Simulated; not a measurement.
# Te2Pt (Moncheite): Wannier inputs, tried as typed

Which of these Wannier inputs for Te2Pt (Moncheite) end well? Each is run as it stands.

The COD entry's cell or inner coordinates are ideal or old and differ from later refinements, so a difference from it is no clean test against experiment.

Method: plane waves, PAW; the settings change from run to run, as each input shows.

4 further runs of the same task are left out: 4 that didn't finish. Runs told in other sessions of the task aren't counted.

### 1 Starting point

It takes space group P-3m1 (No. 164, trigonal). Conventional cell: a = 4.038 Å, b = 4.038 Å, c = 5.311 Å, α = 90.00°, β = 90.00°, γ = 120.00°. Te (site symmetry 3m) has 3 Pt at 2.70 Å in its first shell of neighbours. Pt (site symmetry -3m) is surrounded by 6 Te at 2.70 Å.

Structure file:

```xyz
3
Lattice="4.0382 0.0000 0.0000 -2.0191 3.4972 0.0000 0.0000 0.0000 5.3109" Properties=species:S:1:pos:R:3 pbc="T T T"
Te    0.0000    2.3314    1.3641
Te    2.0191    1.1657    3.9468
Pt    0.0000    0.0000    0.0000
```

Cell and atoms come from an earlier r2SCAN+rVV10 relaxation. No run includes spin-orbit coupling, which matters for Pt, Te.

### 2 Input 1

input.yaml

```yaml
crystal:
  lattice:
    - [4.0381735142, 0.0, 0.0]
    - [-2.0190867571, 3.4971608482, 0.0]
    - [0.0, 0.0, 5.3109405872]
  atoms:
    - { symbol: Te, position: [0.3333333333, 0.6666666667, 0.2568471026] }
    - { symbol: Te, position: [0.6666666667, 0.3333333333, 0.7431528974] }
    - { symbol: Pt, position: [0.0, 0.0, 0.0] }
kpoints:
  mp_grid: { grid: [6, 6, 4] }
  band_path:
    path:
      - [[0.0, 0.0, 0.0], [0.5, -4.155359455882e-17, 3.095078836982e-18], [0.3333333333333, 0.3333333333333, 2.063385891321e-18], [0.0, 0.0, 0.0], [-2.163414642254e-35, 2.203970626863e-35, 0.5], [0.5, -4.200918526165e-17, 0.5], [0.3333333333333, 0.3333333333333, 0.5], [-2.163414642254e-35, 2.203970626863e-35, 0.5]]
      - [[0.5, -4.200918526165e-17, 0.5], [0.5, -4.155359455882e-17, 3.095078836982e-18]]
      - [[0.3333333333333, 0.3333333333333, 0.5], [0.3333333333333, 0.3333333333333, 2.063385891321e-18]]
    npoints: 10
hamiltonian:
  xc: r2scan
scf:
  occupations: { method: fermi_dirac, width: 0.02 }
  n_extra_bands: 12
output:
  forces: false
  stress: false
  eigenvalues: true
  wannier:
    kmesh: [6, 6, 4]
    projections:
      - { species: Pt, l: s, shell: 6 }
      - { species: Pt, l: p, shell: 6 }
      - { species: Te, l: s, shell: 5 }
      - { species: Te, l: p, shell: 5 }
    minimise: true
    write_hr: true
    conv_tol: 1.0e-08
    max_iter: 3000
    disentanglement: { window: [-11.64, 30.36], frozen_window: [6.36, 15.86] }
  write_density: true
  write_potential: true
  elf: true
  volumetric_format: npy
```

Launch:

```sh
dft run input.yaml --threads 4 --pin off --max-ram 3686MiB --backend cpu --events-out ev --progress --plain --runs-dir out
```

Standard output:

```text
Warning: RAYON_NUM_THREADS=4 ignored (pool sized by the plan → 4); use --threads N
Pt: the file doesn't list 6p, so it is added from the neutral free atom; the dataset's partial waves leave at most 1.5e-2 of an orbital's norm unspanned inside its sphere
scf.n_extra_bands = 12 over 25 filled bands (N_el = 50.0): the run solves 37 bands
Engine: dft, x86_64-unknown-linux-gnu
Pseudopotentials: kind: paw
Pseudopotential: Te, paw, valence charge 16, recommended cutoff 500 eV (meta_gga), Te.paw
Pseudopotential: Pt, paw, valence charge 18, recommended cutoff 500 eV (meta_gga), Pt.paw
Functional definition: r2SCAN
  parameter k0 = 0.174
  parameter k1 = 0.065
  parameter a1 = 4.9479
  exchange = r2scan_x(k0 = k0, k1 = k1, a1 = a1)
  correlation = r2scan_c
Crystal: 3 atoms, lattice volume = 75.002 Å³
Basis set: ecut = 500 eV, 1897 PW (Γ), exchange–correlation on 120×120×160 points (64 copies of the dense FFT grid, shifted against one another)
Bands: 37, of which v1, the nominal top of the filled ones, is band 25 counted from 1 (24 counted from 0)
Symmetry: 12 space group operations
Space group: P-3m1 (ITA 164), of the structure as read, at distance tolerance 4.2e-5 Å
k-points: 24 of 144
Non-local potential: Te, projectors of the file, l = 0: 2, l = 1: 2, l = 2: 2, l = 3: 2
Non-local potential: Pt, projectors of the file, l = 0: 3, l = 1: 2, l = 2: 2, l = 3: 1
PAW form: soft (Blöchl's): semilocal exchange-correlation on the pseudo side does not see the compensation charge
PAW frozen core: Te, regenerated for the run's functional (the file was generated under x = pbe(κ = 0.804, μ = 0.2195149727645171), c = pbe(β = 0.06672455060314922))
PAW frozen core: Pt, regenerated for the run's functional (the file was generated under x = pbe(κ = 0.804, μ = 0.2195149727645171), c = pbe(β = 0.06672455060314922))
PAW one-centre angular grid: Te, 590 points (default); XC on 160 Gauss nodes
PAW one-centre angular grid: Pt, 590 points (default); XC on 160 Gauss nodes
Initial density: superposition of atomic densities (neutral atoms: chi_scale 0, normalization atom), corrected by the library's trained network
Initial wavefunctions: pseudopotential atomic-orbital guess
Functional: x = r2scan, c = r2scan; τ floored in thin density (d = 2e-4 eV/Å³)
SCF iter   1: F=—  HF=-26527.689641 eV  |F-HF|=—  |Δ(HF+E_count)|=         —  Δρ=5.89e-3  dr2=3.32e-2  dr2_τ=3.41e-2  ethr=1.77e-3  ⟨swp⟩=6.8  Hψ=4167  notcnv=0  defer=38
preconditioner: auto → LDOS  [insulator: Δε(μ)=0.180 eV  Ē_g=13.356 eV  σ=0.020 eV  W_gap=0.84  n_scr=22 (ndim 8)  ℏωp=20.1 eV  f_vac=0.015  D(μ)=0.59/eV (n_scr^D=2)  ε∞_Penn≈3.3  β→1.0]
SCF iter   2: F=—  HF=-26527.724245 eV  |F-HF|=—  |Δ(HF+E_count)|=   3.46e-2  Δρ=6.08e-3  dr2=4.85e-2  dr2_τ=6.96e-3  ethr=6.64e-5  ⟨swp⟩=3.6  Hψ=1878  notcnv=0  defer=128
SCF iter   3: F=—  HF=-26527.715641 eV  |F-HF|=—  |Δ(HF+E_count)|=   8.60e-3  Δρ=6.63e-4  dr2=3.41e-4  dr2_τ=7.03e-5  ethr=6.64e-5  ⟨swp⟩=2.8  Hψ=1167  notcnv=0  defer=128
SCF iter   4: F=—  HF=-26527.715678 eV  |F-HF|=—  |Δ(HF+E_count)|=   3.69e-5  Δρ=2.41e-4  dr2=6.15e-5  dr2_τ=1.69e-6  ethr=6.83e-7  ⟨swp⟩=2.0  Hψ=1288  notcnv=0  defer=128
SCF iter   5: F=—  HF=-26527.715650 eV  |F-HF|=—  |Δ(HF+E_count)|=   2.74e-5  Δρ=6.19e-5  dr2=3.96e-6  dr2_τ=2.62e-7  ethr=1.23e-7  ⟨swp⟩=2.0  Hψ=1265  notcnv=0  defer=128
SCF iter   6: F=-26527.715649 eV  HF=-26527.715649 eV  |F-HF|=2.07e-8  |Δ(HF+E_count)|=   1.00e-6  Δρ=1.04e-5  dr2=6.84e-8  dr2_τ=1.01e-8  ethr=2.00e-10  ⟨swp⟩=8.4  Hψ=4939  notcnv=0
SCF 1 converged in 6 iterations: F = -26527.715649 eV  dr2 = 6.84e-8
NSCF: frozen V_eff on 93 k-points
NSCF: frozen V_eff on 27 k-points
the Wannier pass solved 27 of the 144 points of its mesh, and has the states at the others by symmetry: states obtained by the crystal's operations at points that were solved too leave a residual of 4.00e-13 eV (read by the count's bands and the next), within 1.11e-5 eV
NSCF: frozen V_eff on 27 k-points
the Wannier pass solved 27 of the 144 points of its mesh, and has the states at the others by symmetry: states obtained by the crystal's operations at points that were solved too leave a residual of 5.03e-13 eV (read by the count's bands and the next), within 1.11e-5 eV
SCF converged after 6 iterations
Free energy (F): -26527.715649 eV
Harris-Foulkes:  -26527.715649 eV  (|F-HF|=2.07e-8)
Internal energy: -26527.714858 eV  (E = F + TS)
E sigma→0 (E₀):  -26527.715254 eV
Entropy (-TS):   -0.000792 eV (-0.264 meV/atom)
Fermi energy:    13.266940 eV
--- Per-component energies (eV) ---
  E_band       = -760.781869
  E_kinetic    = 1000.004615
  E_local      = -4586.130780  (includes V_loc(G=0)·N_el)
  E_nonlocal   = -419.798671
  E_hartree    = 2426.997378
  E_xc         = -481.549545
  E_vxc        = -562.779851  (∫ρ·V_xc dr)
  E_paw        = -18853.294159  (= ΣΔE_a)
  E_vpaw       = -1081.482387  (= ΣTr[D̂ρ^β])
  E_aug_tail   = 0.000072  (compensation charges beyond the density's cutoff)
  E_vtau       = 35.417918  (kinetic-family band-sum trace: ∫τ·v_τ [+ j·A + Jᵃ·Aᵃ] dr)
  E_ewald      = -5614.281985
  E_core_change = 0.338216  (= ΣΔE_core)
  E_smearing   = -0.000792  (= −TS)
  E_closure    = 0.000000  (closes the sum)
  Σ components = -26527.715649   (vs F -26527.715649, Δ=0.00e0)
--- Band table (eV; the first three rows and the last of 24) ---
  k-point 0: bands = ["-88.0681", "-41.7113", "-41.7113", "-41.6299", "-25.2163", "-25.2163", "-25.2007", "-25.1975", "-25.1971", "-25.1971", "-25.1956", "-25.1956", "-25.1895", "-25.1895", "-1.1983", "2.2192", "6.2853", "7.3243", "7.3243", "9.2744", "9.2744", "10.3686", "12.7126", "12.7126", "14.3588", "14.3588", "14.7017", "16.4702", "17.9804", "19.5687", "19.5687", "23.3529", "23.3772", "23.3772", "23.8170", "23.8170", "23.9044"]
  k-point 1: bands = ["-88.0681", "-41.7113", "-41.7113", "-41.6299", "-25.2140", "-25.2140", "-25.2005", "-25.1984", "-25.1984", "-25.1977", "-25.1976", "-25.1976", "-25.1885", "-25.1885", "-0.9164", "1.4067", "7.3314", "7.3667", "7.3667", "9.2586", "9.2586", "10.4740", "12.3342", "12.3342", "13.3714", "14.9478", "14.9478", "16.9514", "18.8102", "19.1793", "19.1793", "21.9972", "22.1193", "22.1193", "22.7289", "24.5928", "24.7747"]
  k-point 2: bands = ["-88.0681", "-41.7113", "-41.7113", "-41.6300", "-25.2104", "-25.2104", "-25.2021", "-25.2021", "-25.2002", "-25.1982", "-25.1982", "-25.1979", "-25.1878", "-25.1878", "-0.3780", "0.4790", "7.4106", "7.4106", "8.4244", "9.2445", "9.2445", "10.8901", "11.7982", "12.0513", "12.0513", "15.5343", "15.5343", "17.7656", "18.6744", "18.6744", "19.4878", "20.5350", "21.1819", "21.5375", "21.5375", "26.5905", "26.5905"]
  k-point 23: bands = ["-88.0680", "-41.7139", "-41.7139", "-41.6296", "-25.2092", "-25.2092", "-25.2080", "-25.2032", "-25.1951", "-25.1951", "-25.1939", "-25.1908", "-25.1902", "-25.1902", "1.1851", "1.1851", "7.0600", "7.0600", "7.0761", "9.0462", "9.0462", "9.0707", "9.5217", "10.4008", "10.4008", "15.6957", "15.6957", "19.3002", "20.3114", "20.3114", "20.7567", "21.7029", "22.6202", "22.6202", "23.6995", "24.4294", "24.4294"]
Error: a combination of the trial orbitals is all but absent from the optimal subspace at ik = 0: its weight there is 2.7e-15 of the largest combination's or less, which the computation cannot tell from zero, so that the projections give no starting gauge (the trial orbitals are those of output.wannier.projections, and ik = 0 is k-point 1 of the .win and .amn files); move output.wannier.disentanglement.frozen_window, whose bands are always kept in the subspace
```

Run time: 12 s. Hardware: 4 threads of Intel Xeon Platinum 8259CL at 2.50GHz (Skylake/Cascade Lake), shared host; peak memory 0.73 GiB.

Diagnosis: It ended in an error. Some combination of the trial orbitals has almost no weight, at one k point, in the states chosen from the window. Cure: choose trial orbitals that match the bands, or move the windows as the message advises.

### 3 Input 2

Edit input.yaml of step 2 so:

```diff
@@ -18,6 +18,6 @@
 hamiltonian:
-  xc: r2scan
+  xc: pbe
 scf:
   occupations: { method: fermi_dirac, width: 0.02 }
-  n_extra_bands: 12
+  n_extra_bands: 6
 output:
@@ -28,7 +28,3 @@
     kmesh: [6, 6, 4]
-    projections:
-      - { species: Pt, l: s, shell: 6 }
-      - { species: Pt, l: p, shell: 6 }
-      - { species: Te, l: s, shell: 5 }
-      - { species: Te, l: p, shell: 5 }
+    projections: [{ species: Pt, l: d, shell: 5 }]
     minimise: true
@@ -36,7 +32,3 @@
     conv_tol: 1.0e-08
-    max_iter: 3000
-    disentanglement: { window: [-11.64, 30.36], frozen_window: [6.36, 15.86] }
-  write_density: true
-  write_potential: true
-  elf: true
-  volumetric_format: npy
+    max_iter: 1000
+    disentanglement: { window: [6.45, 18.45], frozen_window: [2.45, 22.45] }
```

Launch:

```sh
dft run input.yaml --threads 4 --pin off --max-ram 3686MiB --backend cpu --events-out ev --progress --plain --runs-dir out
```

Standard output:

```text
Error: invalid value for `output.wannier.disentanglement.frozen_window`: [2.45, 22.45] eV must nest inside the outer window [6.45, 18.45] eV
```

Run time: 0.09 s. Hardware: 4 threads of Intel Xeon Platinum 8259CL at 2.50GHz (Skylake/Cascade Lake), shared host; peak memory 0.11 GiB.

**Diagnosis.** The program refused the input. The frozen window reaches beyond the outer window. Fix: keep the frozen window inside the outer one.

### 4 How the runs ended

```tsv
input	settings	ended	fault	time
1	r2SCAN, 12 functions, 6×6×4, window -11.64 to 30.36 eV, frozen 6.36 to 15.86 eV	stopped by an error	some combination of the trial orbitals has almost no weight, at one k point, in the states chosen from the window	12 s
2	PBE, 5 functions, 6×6×4, window 6.45 to 18.45 eV, frozen 2.45 to 22.45 eV	refused	the frozen window reaches beyond the outer window	0.09 s
```

In words: 1 stopped by an error, 1 refused. No run passed without a fault or warning, so no result is quoted.
